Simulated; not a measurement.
# Na (Im-3m): a series of runs, part 2 of 2

The steps go on from the part before.

### 3 Relaxation of cell and atoms, LDA

The input, input.yaml:

```yaml
crystal:
  lattice:
    - [-2.141, 2.141, 2.141]
    - [2.141, -2.141, 2.141]
    - [2.141, 2.141, -2.141]
  atoms:
    - { symbol: Na, position: [0.0, 0.0, 0.0] }
hamiltonian:
  xc: lda
  pseudopotentials: { kind: paw }
kpoints:
  mp_grid: { grid: [9, 9, 9] }
scf:
  occupations: { method: fermi_dirac, width: 0.05 }
output:
  forces: true
  stress: true
  eigenvalues: true
relax:
  f_tol: 0.01
  max_steps: 40
  cell: { stress_tol: 0.05 }
```

Potentials or basis: built-in PAW.

On the command line:

```bash
$ dft run input.yaml --threads 2 --pin off --max-ram 5632MiB --backend cpu --events-out ev --progress --plain --runs-dir out
```

What it wrote:

```text
Warning: RAYON_NUM_THREADS=2 ignored (pool sized by the plan → 2); use --threads N
Engine: dft, aarch64-unknown-linux-gnu
Pseudopotentials: kind: paw
Pseudopotential: Na, paw, valence charge 9, recommended cutoff 420 eV (normal), Na.paw
Functional definition: SPW92
  exchange = slater_x
  correlation = pw_c
Crystal: 1 atoms, lattice volume = 39.256 Å³
Basis set: ecut = 420 eV, 767 PW (Γ)
Bands: 9, of which v1, the nominal top of the filled ones, is band 5 counted from 1 (4 counted from 0)
Symmetry: 48 space group operations
Space group: Im-3m (ITA 229), of the structure as read, at distance tolerance 3.4e-5 Å
k-points: 35 of 729
Non-local potential: Na, projectors of the file, l = 0: 3, l = 1: 2, l = 2: 1
PAW form: soft (Blöchl's): semilocal exchange-correlation on the pseudo side does not see the compensation charge
PAW frozen core: Na, regenerated for the run's functional, and the local potential with it (the file was generated under x = pbe(κ = 0.804, μ = 0.2195149727645171), c = pbe(β = 0.06672455060314922))
PAW one-centre angular grid: Na, 110 points (default); XC on 64 Gauss nodes
Initial density: superposition of atomic densities (neutral atoms: chi_scale 0, normalization atom), corrected by the library's trained network
Initial wavefunctions: pseudopotential atomic-orbital guess
Functional: x = slater, c = lda
SCF iter   1: F=—  HF=-1466.594156 eV  |F-HF|=—  |Δ(HF+E_count)|=         —  Δρ=4.94e-3  dr2=3.92e-3  ethr=1.77e-3  ⟨swp⟩=5.2  Hψ=2058  notcnv=0
preconditioner: auto → none  [insulator: Δε(μ)=0.194 eV  Ē_g=7.567 eV  σ=0.050 eV  W_gap=0.75  n_scr=12 (ndim 8)  ℏωp=5.9 eV  f_vac=0.000  D(μ)=0.37/eV (n_scr^D=0)  ε∞_Penn≈1.6]
SCF iter   2: F=—  HF=-1466.590786 eV  |F-HF|=—  |Δ(HF+E_count)|=   3.37e-3  Δρ=7.04e-4  dr2=9.61e-5  ethr=4.36e-5  ⟨swp⟩=2.0  Hψ=882  notcnv=0  defer=1
SCF iter   3: F=—  HF=-1466.590783 eV  |F-HF|=—  |Δ(HF+E_count)|=   2.67e-6  Δρ=1.14e-4  dr2=7.60e-6  ethr=1.07e-6  ⟨swp⟩=2.3  Hψ=482  notcnv=0  defer=2
iter 4 did not close the SCF: its close was put off for the readings that it lacked (scf_convergence_deferred on its scf_iter line)
[... 55 lines left out ...]
  E_local      = -1410.832885  (includes V_loc(G=0)·N_el)
  E_nonlocal   = 116.670040
  E_hartree    = 512.902170
  E_xc         = -37.466012
  E_vxc        = -48.749589  (∫ρ·V_xc dr)
  E_paw        = -244.670554  (= ΣΔE_a)
  E_vpaw       = -40.413968  (= ΣTr[D̂ρ^β])
  E_aug_tail   = -0.000011  (compensation charges beyond the density's cutoff)
  E_ewald      = -523.598214
  E_core_change = 0.140890  (= ΣΔE_core)
  E_smearing   = -0.003001  (= −TS)
  E_closure    = -0.000000  (closes the sum)
  Σ components = -1466.614789   (vs F -1466.614789, Δ=0.00e0)
--- Forces (eV/Å), atoms counted from 1 ---
  atom   1  Na    -0.00000000     0.00000000     0.00000000
  max |Σ_I F_I| component: 8.73e-33 eV/Å
--- Stress (GPa, compression-positive) ---
       -0.018138      -0.000000       0.000000
        0.000000      -0.018138       0.000000
        0.000000      -0.000000      -0.018138
  P = ⅓ Tr σ = -0.0181 GPa (-0.181 kbar)
--- Band table (eV; the first three rows and the last of 35) ---
  k-point 0: bands = ["-50.3631", "-22.8477", "-22.8477", "-22.8477", "-1.4705", "14.3817", "14.3817", "14.3817", "15.5557"]
  k-point 1: bands = ["-50.3627", "-22.8540", "-22.8497", "-22.8477", "-1.2366", "12.1174", "13.3095", "13.7262", "14.3288"]
  k-point 2: bands = ["-50.3616", "-22.8697", "-22.8550", "-22.8477", "-0.5418", "9.1344", "12.0536", "12.8283", "13.1647"]
  k-point 34: bands = ["-50.3568", "-22.8854", "-22.8843", "-22.8843", "5.4598", "6.9115", "7.3637", "7.3637", "8.3713"]
--- Relaxed structure (4 steps of the walk, 4 accepted, 1 SCFs on fresh bases) ---
  F+E_penalty+E_count = -1466.61478894 eV   max|allowed force component| = 0.000e0 eV/Å   (the final SCF, on the basis selected at the relaxed cell)
  cell:  # Å, volume = 33.2986 Å³
    - [-2.0266958901989947, 2.0266958901989947, 2.0266958901989947]
    - [2.0266958901989947, -2.0266958901989947, 2.0266958901989947]
    - [2.0266958901989947, 2.0266958901989947, -2.0266958901989947]
  atoms:
    - { symbol: Na, position: [0.0, 0.0, 0.0] }
```

Wall time 3.6 s (2 threads of Arm Neoverse N1, shared host); peak memory 0.26 GiB.

What came out:

| Item | Value |
| --- | --- |
| Free energy | -1466.6148 eV |
| Relaxed volume | 33.30 Å³/atom |
| Relaxed cell | a = 3.510 Å, b = 3.510 Å, c = 3.510 Å, α = 109.47°, β = 109.47°, γ = 109.47° |
| Space group after relaxing (to 0.05 Å) | Im-3m (No. 229) |
| Energy gained by relaxing | 24.0 meV/atom |
| Ionic steps | 5 |
| Pressure after relaxing | 0.0 GPa |
| Band gap on the k mesh | none (metal or under the smearing width) |

The path:
| step | energy change (eV) | largest force (eV/Å) | volume (Å³) |
| --- | --- | --- | --- |
| 1 | 0.0000 | 0.0000 | 39.26 |
| 2 | -0.0070 | 0.0000 | 38.19 |
| 3 | -0.0240 | 0.0000 | 32.83 |
| 4 | -0.0241 | 0.0000 | 33.30 |
| 5 | -0.0240 | 0.0000 | 33.30 |

Final structure:
```yaml
crystal:
  lattice:
    - [-2.02670, 2.02670, 2.02670]
    - [2.02670, -2.02670, 2.02670]
    - [2.02670, 2.02670, -2.02670]
  atoms:
    - { symbol: Na, position: [0.00000, 0.00000, 0.00000] }
```

Caveat: the volume moved by over 15 %; the plane-wave basis is chosen anew once the cell has moved, so the energies of steps on either side of that aren't comparable; the PAW data sets come from PBE, with cores solved anew for the run's functional, which leaves a small shift of forces and pressure. LDA usually gives volumes a few per cent too small.

### 4 Relaxation of cell and atoms, PBE

Edit input.yaml of step 3 so:

```diff
@@ -8,3 +8,3 @@
 hamiltonian:
-  xc: lda
+  xc: pbe
   pseudopotentials: { kind: paw }
```

Potentials or basis: built-in PAW.

On the command line:

```bash
$ dft run input.yaml --threads 2 --pin off --max-ram 5632MiB --backend cpu --events-out ev --progress --plain --runs-dir out
```

What it wrote:

```text
Warning: RAYON_NUM_THREADS=2 ignored (pool sized by the plan → 2); use --threads N
[... 8 set-up lines as earlier in the session ...]
Crystal: 1 atoms, lattice volume = 39.256 Å³
Basis set: ecut = 420 eV, 767 PW (Γ), exchange–correlation on 50×50×50 points (8 copies of the dense FFT grid, shifted against one another)
Bands: 9, of which v1, the nominal top of the filled ones, is band 5 counted from 1 (4 counted from 0)
[... 2 set-up lines as earlier in the session ...]
k-points: 35 of 729
[... 6 set-up lines as earlier in the session ...]
SCF iter   1: F=—  HF=-1486.419636 eV  |F-HF|=—  |Δ(HF+E_count)|=         —  Δρ=4.72e-4  dr2=4.15e-5  ethr=1.77e-3  ⟨swp⟩=5.1  Hψ=2042  notcnv=0
preconditioner: auto → none  [insulator: Δε(μ)=0.192 eV  Ē_g=7.591 eV  σ=0.050 eV  W_gap=0.74  n_scr=12 (ndim 8)  ℏωp=5.9 eV  f_vac=0.000  D(μ)=0.38/eV (n_scr^D=0)  ε∞_Penn≈1.6]
SCF iter   2: F=—  HF=-1486.419503 eV  |F-HF|=—  |Δ(HF+E_count)|=   1.33e-4  Δρ=1.50e-4  dr2=4.30e-6  ethr=4.61e-7  ⟨swp⟩=2.1  Hψ=772  notcnv=0
SCF iter   3: F=—  HF=-1486.419520 eV  |F-HF|=—  |Δ(HF+E_count)|=   1.66e-5  Δρ=4.74e-5  dr2=5.83e-7  ethr=4.78e-8  ⟨swp⟩=2.0  Hψ=429  notcnv=0
[... 43 lines left out ...]
Fermi energy:    1.768601 eV
--- Per-component energies (eV) ---
  E_band       = -240.683360
  E_kinetic    = 120.180525
  E_local      = -1439.833519  (includes V_loc(G=0)·N_el)
  E_nonlocal   = 115.113918
  E_hartree    = 526.534271
  E_xc         = -38.366935
  E_vxc        = -49.296772  (∫ρ·V_xc dr)
  E_paw        = -263.162986  (= ΣΔE_a)
  E_vpaw       = -39.915995  (= ΣTr[D̂ρ^β])
  E_aug_tail   = -0.000033  (compensation charges beyond the density's cutoff)
  E_ewald      = -506.884901
  E_smearing   = -0.003177  (= −TS)
  E_closure    = 0.000000  (closes the sum)
  Σ components = -1486.422837   (vs F -1486.422837, Δ=0.00e0)
--- Forces (eV/Å), atoms counted from 1 ---
  atom   1  Na     0.00000000     0.00000000     0.00000000
  max |Σ_I F_I| component: 3.70e-32 eV/Å
--- Stress (GPa, compression-positive) ---
        0.041256       0.000000       0.000000
       -0.000000       0.041256       0.000000
       -0.000000      -0.000000       0.041256
  P = ⅓ Tr σ = 0.0413 GPa (0.413 kbar)
--- Band table (eV; the first three rows and the last of 35) ---
  k-point 0: bands = ["-51.2071", "-23.1106", "-23.1106", "-23.1106", "-1.5127", "13.5788", "13.5788", "13.5788", "14.5850"]
  k-point 1: bands = ["-51.2068", "-23.1150", "-23.1121", "-23.1106", "-1.2942", "11.3383", "12.5157", "12.8941", "13.3779"]
  k-point 2: bands = ["-51.2062", "-23.1260", "-23.1158", "-23.1106", "-0.6442", "8.4991", "11.3206", "11.9971", "12.2632"]
  k-point 34: bands = ["-51.2034", "-23.1372", "-23.1365", "-23.1365", "5.0224", "6.4254", "6.8027", "6.8027", "7.7639"]
--- Relaxed structure (3 steps of the walk, 3 accepted, 1 SCFs on fresh bases) ---
  F+E_penalty+E_count = -1486.42283685 eV   max|allowed force component| = 0.000e0 eV/Å   (the final SCF, on the basis selected at the relaxed cell)
  cell:  # Å, volume = 36.7022 Å³
    - [-2.0935213200423974, 2.0935213200423974, 2.0935213200423974]
    - [2.0935213200423974, -2.0935213200423974, 2.0935213200423974]
    - [2.0935213200423974, 2.0935213200423974, -2.0935213200423974]
  atoms:
    - { symbol: Na, position: [0.0, 0.0, 0.0] }
```

It took 3.2 s on 2 threads of Arm Neoverse N1, shared host; peak memory 0.27 GiB.

Results:

```yaml
Free_energy: -1486.4228 eV
Relaxed_volume: 36.70 Å³/atom
Relaxed_cell: a = 3.626 Å, b = 3.626 Å, c = 3.626 Å, α = 109.47°, β = 109.47°, γ = 109.47°
Space_group_after_relaxing_to_0.05_Å: Im-3m (No. 229)
Energy_gained_by_relaxing: 3.3 meV/atom
Ionic_steps: 4
Pressure_after_relaxing: 0.0 GPa
Band_gap_on_the_k_mesh: none (metal or under the smearing width)
```

Step by step:
```
step  energy change (eV)  largest force (eV/Å)  volume (Å³)
   1              0.0000                0.0000        39.26
   2             -0.0010                0.0000        38.84
   3             -0.0034                0.0000        36.70
   4             -0.0033                0.0000        36.70
```

Final structure:
```xyz
1
Lattice="-2.0935 2.0935 2.0935 2.0935 -2.0935 2.0935 2.0935 2.0935 -2.0935" Properties=species:S:1:pos:R:3 pbc="T T T"
Na    0.0000    0.0000    0.0000
```

Caveat: the plane-wave basis is chosen anew once the cell has moved, so the energies of steps on either side of that aren't comparable.

### 5 Overview

| level | cell | target pressure (GPa) | gap on the mesh (eV) | pressure (GPa) | relaxed volume (Å³/atom) |
| --- | --- | --- | --- | --- | --- |
| PBE | relaxed to 30 GPa | 30 | none | 30.0 | - |
| LDA | relaxed | - | none | 0.0 | 33.30 |
| PBE | relaxed | - | none | 0.0 | 36.70 |

Alike in all rows: task relaxation of cell and atoms; potentials or basis built-in PAW; no spin polarisation; k mesh 9 × 9 × 9; cutoff (eV) 420; smearing fermi-dirac 0.05 eV.

Caveats: the plane-wave basis is chosen anew once the cell has moved, so the energies of steps on either side of that aren't comparable; the volume moved by over 15 % (some runs); the PAW data sets come from PBE, with cores solved anew for the run's functional, which leaves a small shift of forces and pressure (some runs).

Absolute energies hang on the potentials; compare differences alone.
